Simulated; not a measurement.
# TiRu (Pm-3m): a series of runs

One crystal, TiRu, is run at these levels: B3LYP, HSE06; tasks: single point, relaxation of cell and atoms.

Program: an electronic-structure code. These are calculated values, not measurements. Logs are shortened: lines on timing, memory, paths and dates and some standing lists are left out, and cuts for length are marked.

### 1 The structure

Symmetry: Pm-3m, No. 221, cubic system. The conventional cell has a = 3.067 Å, b = 3.067 Å, c = 3.067 Å, α = 90.00°, β = 90.00°, γ = 90.00°. Around Ru (site symmetry m-3m) lie 8 Ti at 2.66 Å. Ti (site symmetry m-3m) is surrounded by 8 Ru at 2.66 Å.

### 2 Single point, B3LYP

Contents of input:

```
crystal:
  lattice:
    - [3.067, 0.0, 0.0]
    - [0.0, 3.067, 0.0]
    - [0.0, 0.0, 3.067]
  atoms:
    - { symbol: Ru, position: [0.0, 0.0, 0.0] }
    - { symbol: Ti, position: [0.5, 0.5, 0.5] }
hamiltonian:
  xc: b3lyp
  pseudopotentials: { kind: paw }
kpoints:
  mp_grid: { grid: [5, 5, 5] }
scf:
  occupations: { method: fermi_dirac, width: 0.05 }
output:
  forces: true
  stress: true
  eigenvalues: true
```

Potentials or basis: built-in PAW.

What it wrote:

```text
Warning: output.stress: scf.convergence.dr2_threshold = 1e-7 eV (the SCF's general default) is looser than the 2e-10 eV advised for a printed stress (1e-10 eV for each atom of the cell: 2). What an SCF threshold leaves in a stress goes as its square root, and in the free energy as the threshold itself, and one threshold admits the most on a small cell: of the crystals measured, under no hybrid functional and no lock of the moments, on runs that ended without the residual-converged pass, on stresses that held no estimate of that error, the worst erred by over 100 MPa in a component at 1e-7 eV an atom and by under 5 at 1e-10. Set scf.convergence.dr2_threshold to 2e-10 eV or tighter. The threshold is an SCF's pass mark: one that does not reach it within its budget of iterations ends unconverged, or closes short of it on a stop that the run arms, and scf.convergence.dr2_threshold's page says what that costs each kind of run
Warning: output.stress: scf.exx.energy_threshold = 1e-6 eV is looser than the 2e-8 eV advised for a stress under a hybrid functional (1e-8 eV for each atom of the cell: 2). Every SCF of the exchange loop can meet its threshold on dr2 while the loop round them stops early: no threshold on dr2 bounds what that leaves in the stress. Set scf.exx.energy_threshold to 2e-8 eV or tighter. The threshold is the loop's pass mark: a loop that does not reach it within its budget of cycles ends unconverged, and scf.exx.energy_threshold's page has the law
GPUs: using 1 of 1 available (devices: 1).
Engine: dft, x86_64-unknown-linux-gnu
Pseudopotentials: kind: paw
Pseudopotential: Ru, paw, valence charge 16, recommended cutoff 420 eV (normal), Ru.paw
Pseudopotential: Ti, paw, valence charge 12, recommended cutoff 420 eV (normal), Ti.paw
Functional definition: B3LYP
  parameter a0 = 0.2
  parameter ax = 0.72
  parameter ac = 0.81
  exchange = (1 - a0 - ax)*slater_x + ax*b88_x + a0*exact_x
  correlation = (1 - ac)*vwn_rpa_c + ac*lyp_c
device memory: the entry about to start is reckoned to put 0.4 GiB on a device that reports 46.8 GiB free (of which the cap on the GPU budget leaves the run 18.0 GiB)
GPU FFT provider: cuFFT
GPU libraries: cuBLAS 13.8.2, cuFFT 12.4.0, cuSOLVER 12.3.4
Crystal: 2 atoms, lattice volume = 28.850 Å³
Basis set: ecut = 420 eV, 587 PW (Γ), exchange–correlation on 48×48×48 points (8 copies of the dense FFT grid, shifted against one another)
Bands: 18, of which v1, the nominal top of the filled ones, is band 14 counted from 1 (13 counted from 0)
Symmetry: 48 space group operations
Space group: Pm-3m (ITA 221), of the structure as read, at distance tolerance 3.1e-5 Å
k-points: 10 of 125
Non-local potential: Ru, projectors of the file, l = 0: 3, l = 1: 2, l = 2: 2, l = 3: 1
Non-local potential: Ti, projectors of the file, l = 0: 3, l = 1: 2, l = 2: 3, l = 3: 1
PAW form: soft (Blöchl's): semilocal exchange-correlation on the pseudo side does not see the compensation charge
PAW frozen core: Ru, regenerated for the run's functional, and the local potential with it (the file was generated under x = pbe(κ = 0.804, μ = 0.2195149727645171), c = pbe(β = 0.06672455060314922))
PAW frozen core: Ti, regenerated for the run's functional, and the local potential with it (the file was generated under x = pbe(κ = 0.804, μ = 0.2195149727645171), c = pbe(β = 0.06672455060314922))
PAW one-centre angular grid: Ru, 590 points (default); XC on 64 Gauss nodes
PAW one-centre angular grid: Ti, 590 points (default); XC on 64 Gauss nodes
Initial density: superposition of atomic densities (neutral atoms: chi_scale 0, normalization atom), corrected by the library's trained network
Initial wavefunctions: pseudopotential atomic-orbital guess
GPU buffer pool allocated for 13824 grid points (all kernels)
GPU transforms: local potential and band sums: pruned to the plane-wave sphere, on 24×24×24
Functional: x = 0.1 slater + 0.9 b88, c = 0.19 vwn_rpa + 0.81 lyp, warm-up for x = 0.08 slater + 0.72 b88 + 0.2 exact, c = 0.19 vwn_rpa + 0.81 lyp
SCF iter   1: F=—  HF=-8394.848433 eV  |F-HF|=—  |Δ(HF+E_count)|=         —  Δρ=1.32e-2  dr2=5.35e-2  ethr=1.77e-3  ⟨swp⟩=4.3  Hψ=661  notcnv=0
preconditioner: auto → none  [insulator: Δε(μ)=0.618 eV  Ē_g=4.280 eV  σ=0.050 eV  W_gap=0.50  n_scr=6 (ndim 8)  ℏωp=23.9 eV  f_vac=0.000  D(μ)=0.97/eV (n_scr^D=6)]
iter 2 solved again at ethr=4.08e-6 eV; its pass at ethr=1.91e-4 eV (dr2=1.14e-3 eV) is discarded
SCF iter   2: F=—  HF=-8394.836224 eV  |F-HF|=—  |Δ(HF+E_count)|=   1.22e-2  Δρ=3.29e-3  dr2=1.16e-3  ethr=4.08e-6  ⟨swp⟩=3.1  Hψ=831  notcnv=0
SCF iter   3: F=—  HF=-8394.836380 eV  |F-HF|=—  |Δ(HF+E_count)|=   1.56e-4  Δρ=1.52e-3  dr2=3.44e-4  ethr=4.08e-6  ⟨swp⟩=3.0  Hψ=364  notcnv=0
SCF iter   4: F=—  HF=-8394.836504 eV  |F-HF|=—  |Δ(HF+E_count)|=   1.24e-4  Δρ=4.69e-4  dr2=4.14e-5  ethr=1.23e-6  ⟨swp⟩=2.1  Hψ=324  notcnv=0
SCF iter   5: F=—  HF=-8394.836516 eV  |F-HF|=—  |Δ(HF+E_count)|=   1.19e-5  Δρ=1.03e-4  dr2=2.30e-6  ethr=1.48e-7  ⟨swp⟩=4.1  Hψ=377  notcnv=0
SCF iter   6: F=—  HF=-8394.836516 eV  |F-HF|=—  |Δ(HF+E_count)|=   2.67e-7  Δρ=3.72e-5  dr2=4.32e-7  ethr=8.22e-9  ⟨swp⟩=3.4  Hψ=360  notcnv=0
SCF iter   7: F=—  HF=-8394.836516 eV  |F-HF|=—  |Δ(HF+E_count)|=   3.11e-9  Δρ=1.92e-5  dr2=1.42e-7  ethr=1.54e-9  ⟨swp⟩=4.5  Hψ=433  notcnv=0
SCF iter   8: F=—  HF=-8394.836516 eV  |F-HF|=—  |Δ(HF+E_count)|=   2.18e-8  Δρ=8.87e-6  dr2=3.09e-8  ethr=5.07e-10  ⟨swp⟩=2.2  Hψ=324  notcnv=0
[... 49 lines left out ...]
SCF iter   3: F=—  HF=-8396.522690 eV  |F-HF|=—  |Δ(HF+E_count)|=   2.25e-8  Δρ=2.33e-5  dr2=9.68e-6  ethr=1.10e-9  ⟨swp⟩=4.1  Hψ=517  notcnv=0
SCF iter   4: F=—  HF=-8396.522783 eV  |F-HF|=—  |Δ(HF+E_count)|=   9.25e-5  Δρ=1.50e-4  dr2=2.77e-6  ethr=7.98e-10  ⟨swp⟩=5.4  Hψ=597  notcnv=0
SCF iter   5: F=—  HF=-8396.522782 eV  |F-HF|=—  |Δ(HF+E_count)|=   3.42e-7  Δρ=4.45e-5  dr2=1.18e-6  ethr=7.98e-10  ⟨swp⟩=3.0  Hψ=361  notcnv=0
SCF iter   6: F=—  HF=-8396.522782 eV  |F-HF|=—  |Δ(HF+E_count)|=   3.29e-8  Δρ=7.72e-6  dr2=1.03e-6  ethr=4.32e-10  ⟨swp⟩=2.1  Hψ=322  notcnv=0
SCF iter   7: F=—  HF=-8396.522789 eV  |F-HF|=—  |Δ(HF+E_count)|=   6.59e-6  Δρ=6.01e-5  dr2=4.22e-7  ethr=1.42e-11  ⟨swp⟩=5.9  Hψ=721  notcnv=0
SCF iter   8: F=—  HF=-8396.522789 eV  |F-HF|=—  |Δ(HF+E_count)|=   7.18e-8  Δρ=5.32e-6  dr2=1.54e-7  ethr=1.42e-11  ⟨swp⟩=5.0  Hψ=547  notcnv=0
Mixer restart at iter 8: flushing history
SCF iter   9: F=—  HF=-8396.522790 eV  |F-HF|=—  |Δ(HF+E_count)|=   9.88e-7  Δρ=2.36e-5  dr2=6.55e-8  ethr=9.31e-12  ⟨swp⟩=5.8  Hψ=591  notcnv=0
SCF iter  10: F=—  HF=-8396.522790 eV  |F-HF|=—  |Δ(HF+E_count)|=   1.53e-7  Δρ=1.68e-5  dr2=7.67e-8  ethr=9.31e-12  ⟨swp⟩=5.3  Hψ=627  notcnv=0
SCF iter  11: F=—  HF=-8396.522790 eV  |F-HF|=—  |Δ(HF+E_count)|=   1.90e-7  Δρ=4.51e-5  dr2=1.00e-6  ethr=9.31e-12  ⟨swp⟩=5.6  Hψ=677  notcnv=0  recentre
SCF iter  12: F=-8396.522790 eV  HF=-8396.522790 eV  |F-HF|=6.20e-10  |Δ(HF+E_count)|=   1.75e-7  Δρ=3.00e-6  dr2=1.03e-9  ethr=9.31e-12  ⟨swp⟩=5.3  Hψ=653  notcnv=0
SCF 4 converged in 12 iterations: F = -8396.522790 eV  dr2 = 1.03e-9
  Residual-converged pass: ⟨swp⟩=2.0  Hψ=279  notcnv=0  max |occ|·‖R‖ = 2.2e-6 eV (tolerance 2.4e-6 eV)  dr2=1.03e-9  dr2_onsite=8.09e-11  max |Δocc| = 8.9e-16
hybrid outer 3: dexx = +7.882e-5 eV, tail = 1.12e-7 eV, Δε = 2.26e-2 eV (about 5.35e-4 eV left of the loop's levels)
GPU FFT provider: cuFFT
GPU libraries: cuBLAS 13.8.2, cuFFT 12.4.0, cuSOLVER 12.3.4
GPU buffer pool allocated for 13824 grid points (all kernels)
GPU transforms: local potential and band sums: pruned to the plane-wave sphere, on 24×24×24
Exchange kernel: α = 0.2000, full range, Wigner–Seitz truncation, v(0) = 8059.5433 eV·Å³, q-mesh 5×5×5, nearest image of the exchange supercell L = 15.34 Å, pair-density grid 15×15×15, without the augmentation charges, whose exchange is taken in its separable form by FFT convolution over the k-point mesh (sized by the pseudopotential files, 24×24×24 at the most), smooth part of the exact exchange by density-matrix convolution in up to 1.49 GiB of GPU memory as planned if the GPU has room (build and FFT work areas not counted)
Frozen-core exchange: fock
SCF iter   1: F=—  HF=-8396.522791 eV  |F-HF|=—  |Δ(HF+E_count)|=         —  Δρ=6.83e-6  dr2=6.70e-9  ethr=1.99e-9  ⟨swp⟩=4.3  Hψ=435  notcnv=0
preconditioner: auto → none  [insulator: Δε(μ)=1.092 eV  Ē_g=5.860 eV  σ=0.050 eV  W_gap=0.50  n_scr=6 (ndim 8)  ℏωp=23.9 eV  f_vac=0.000  D(μ)=0.96/eV (n_scr^D=6)]
SCF iter   2: F=—  HF=-8396.522791 eV  |F-HF|=—  |Δ(HF+E_count)|=   4.59e-9  Δρ=6.21e-6  dr2=1.62e-8  ethr=2.30e-11  ⟨swp⟩=4.8  Hψ=456  notcnv=0
SCF iter   3: F=-8396.522791 eV  HF=-8396.522791 eV  |F-HF|=1.85e-9  |Δ(HF+E_count)|=   1.17e-9  Δρ=3.16e-6  dr2=2.23e-9  ethr=2.30e-11  ⟨swp⟩=4.1  Hψ=388  notcnv=0
SCF 5 converged in 3 iterations: F = -8396.522791 eV  dr2 = 2.23e-9
  Residual-converged pass: ⟨swp⟩=2.1  Hψ=321  notcnv=0  max |occ|·‖R‖ = 2.4e-6 eV (tolerance 2.4e-6 eV)  dr2=2.26e-9  dr2_onsite=1.23e-10  max |Δocc| = 4.0e-15
hybrid outer 4: dexx = +5.625e-9 eV, tail = 4.76e-9 eV, Δε = 8.54e-5 eV (about 2.41e-5 eV left of the loop's levels), ΔF = 1.40e-28 eV/Å (tail 4.40e-29)
hybrid SCF converged: 4 outer / 27 inner (+9 warm-up), last move |dexx| = 5.62e-9 eV, tail = 4.76e-9 eV
Stability not checked: this state was not tested for a lower state beside it, because the functional holds exact exchange (a hybrid, or Hartree-Fock), whose exchange loop this test does not read (fock_operator; see scf.lower_state_search)
Free energy (F): -8396.522791 eV
Frozen-core exchange: fock
Harris-Foulkes:  -8396.522791 eV  (|F-HF|=1.85e-9)
Internal energy: -8396.516116 eV  (E = F + TS)
E sigma→0 (E₀):  -8396.519454 eV
Entropy (-TS):   -0.006674 eV (-3.337 meV/atom)
Fermi energy:    19.396467 eV
--- Per-component energies (eV) ---
  E_band       = -264.280091
  E_kinetic    = 790.385947
  E_local      = -2072.152604  (includes V_loc(G=0)·N_el)
  E_nonlocal   = 347.344546
  E_hartree    = 739.294473
  E_xc         = -235.760624
  E_vxc        = -294.359326  (∫ρ·V_xc dr)
  E_exx        = -84.850050  (= α·E_x^exact, valence–valence)
  E_paw        = -4493.266814  (= ΣΔE_a)
  E_vpaw       = -344.388284  (= ΣTr[D̂ρ^β])
  E_aug_tail   = -0.000092  (compensation charges beyond the density's cutoff)
  E_ewald      = -3387.138424
  E_core_change = -0.372474  (= ΣΔE_core)
  E_smearing   = -0.006674  (= −TS)
  E_closure    = 0.000000  (closes the sum)
  Σ components = -8396.522791   (vs F -8396.522791, Δ=-1.82e-12)
--- Forces (eV/Å), atoms counted from 1 ---
  atom   1  Ru    -0.00000000    -0.00000000    -0.00000000
  atom   2  Ti    -0.00000000    -0.00000000     0.00000000
  max |Σ_I F_I| component: 1.48e-28 eV/Å
--- Stress (GPa, compression-positive) ---
        4.072683       0.000000       0.000000
       -0.000000       4.072683       0.000000
        0.000000       0.000000       4.072683
  P = ⅓ Tr σ = 4.0727 GPa (40.727 kbar)
--- Band table (eV; the first three rows and the last of 10) ---
  k-point 0: bands = ["-56.9531", "-42.0123", "-25.7792", "-25.7792", "-25.7792", "-16.8923", "-16.8923", "-16.8923", "11.2121", "13.7232", "13.7232", "17.2107", "17.2107", "17.2107", "21.9501", "21.9501", "23.4444", "23.4444"]
  k-point 1: bands = ["-56.9483", "-42.0064", "-25.8353", "-25.7710", "-25.7710", "-16.9860", "-16.8957", "-16.8957", "12.0874", "14.1775", "14.3528", "17.1041", "17.1041", "17.5171", "21.0787", "22.1890", "22.2205", "22.2205"]
  k-point 2: bands = ["-56.9406", "-41.9969", "-25.9256", "-25.7577", "-25.7577", "-17.1355", "-16.9012", "-16.9012", "13.9481", "15.2514", "15.5180", "16.9811", "16.9811", "18.1572", "19.0153", "20.8125", "20.8125", "22.0954"]
  k-point 9: bands = ["-56.9174", "-41.9533", "-25.9117", "-25.9070", "-25.9070", "-17.0891", "-17.0891", "-17.0773", "14.7652", "15.1381", "15.1381", "17.2265", "17.2409", "17.2409", "21.0741", "21.0741", "23.0499", "23.0499"]
```

Wall time 14 s (1 × NVIDIA H100 80GB HBM3 with 2 threads of AMD EPYC 7R13 (Zen 3), shared host); peak memory 1.7 GiB.

What came out:

```yaml
Free_energy: -8396.5228 eV
Pressure: 4.1 GPa
Band_gap_on_the_k_mesh: none (metal or under the smearing width)
```

Caveat: the k mesh is coarse (spacing up to 0.41 Å⁻¹), so the values aren't converged, least of all with exact exchange; the PAW data sets come from PBE, with cores solved anew for the run's functional, which leaves a small shift of forces and pressure; the thresholds are loose for stress.

[end of part 1 of 2]
